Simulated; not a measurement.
# Al2CoO4: the cost of one run

Computed with an electronic-structure code (DFT PBE, scalar-relativistic, plane waves, PAW, unless a step's input says otherwise).

## Step 1: The starting structure

It takes space group Fd-3m (No. 227, cubic). The conventional cell has a = 8.171 Å, b = 8.171 Å, c = 8.171 Å, α = 90.00°, β = 90.00°, γ = 90.00°. Around Al (site symmetry -3m) lie 6 O at 1.93 Å. Around Co (site symmetry -43m) lie 4 O at 1.97 Å. Around O (site symmetry 3m) lie 3 Al at 1.93 Å and 1 Co at 1.97 Å.

Structure file:

```
CELL_PARAMETERS angstrom
0.00000 4.08535 4.08535
4.08535 0.00000 4.08535
4.08535 4.08535 0.00000
ATOMIC_POSITIONS crystal
Al 0.62500 0.12500 0.62500
Al 0.12500 0.62500 0.62500
Al 0.62500 0.62500 0.12500
Al 0.62500 0.62500 0.62500
Co 0.00000 0.00000 0.00000
Co 0.25000 0.25000 0.25000
O 0.38930 0.83210 0.38930
O 0.86070 0.86070 0.86070
O 0.38930 0.38930 0.83210
O 0.83210 0.38930 0.38930
O 0.41790 0.86070 0.86070
O 0.86070 0.86070 0.41790
O 0.38930 0.38930 0.38930
O 0.86070 0.41790 0.86070
```

An earlier run at PBE left this cell at 9.741 Å³/atom and 0.01 GPa (6×6×6 mesh).

## Step 2: Antiferromagnetic, in the cell as typed

input.yaml

```yaml
crystal:
  lattice:
    - [0.0, 4.085349508, 4.085349508]
    - [4.085349508, 0.0, 4.085349508]
    - [4.085349508, 4.085349508, 0.0]
  atoms:
    - { symbol: Al, position: [0.625, 0.125, 0.625] }
    - { symbol: Al, position: [0.125, 0.625, 0.625] }
    - { symbol: Al, position: [0.625, 0.625, 0.125] }
    - { symbol: Al, position: [0.625, 0.625, 0.625] }
    - { symbol: Co, position: [0.0, 0.0, 0.0], spin: 3.0 }
    - { symbol: Co, position: [0.25, 0.25, 0.25], spin: -3.0 }
    - { symbol: O, position: [0.3892995184, 0.8321014448, 0.3892995184] }
    - { symbol: O, position: [0.8607004816, 0.8607004816, 0.8607004816] }
    - { symbol: O, position: [0.3892995184, 0.3892995184, 0.8321014448] }
    - { symbol: O, position: [0.8321014448, 0.3892995184, 0.3892995184] }
    - { symbol: O, position: [0.4178985552, 0.8607004816, 0.8607004816] }
    - { symbol: O, position: [0.8607004816, 0.8607004816, 0.4178985552] }
    - { symbol: O, position: [0.3892995184, 0.3892995184, 0.3892995184] }
    - { symbol: O, position: [0.8607004816, 0.4178985552, 0.8607004816] }
basis:
  ecutwfc: 420
  ecutrho_ratio: 4
kpoints:
  mp_grid: { grid: [6, 6, 6] }
hamiltonian:
  xc: pbe
scf:
  occupations: { method: gaussian, width: 0.05 }
  lower_state_search: "off"
output:
  forces: true
  stress: true
  eigenvalues: true
  populations: true
magnetization:
  spin_polarized: true
```

Started as:

```bash
$ dft run input.yaml --threads 4 --pin off --max-ram 10240MiB --backend cpu --events-out ev --progress --plain --runs-dir out
```

What time and memory should one allow on 4 threads of Arm Neoverse V2, shared host?

About 12 s, with a peak of 0.69 GiB.
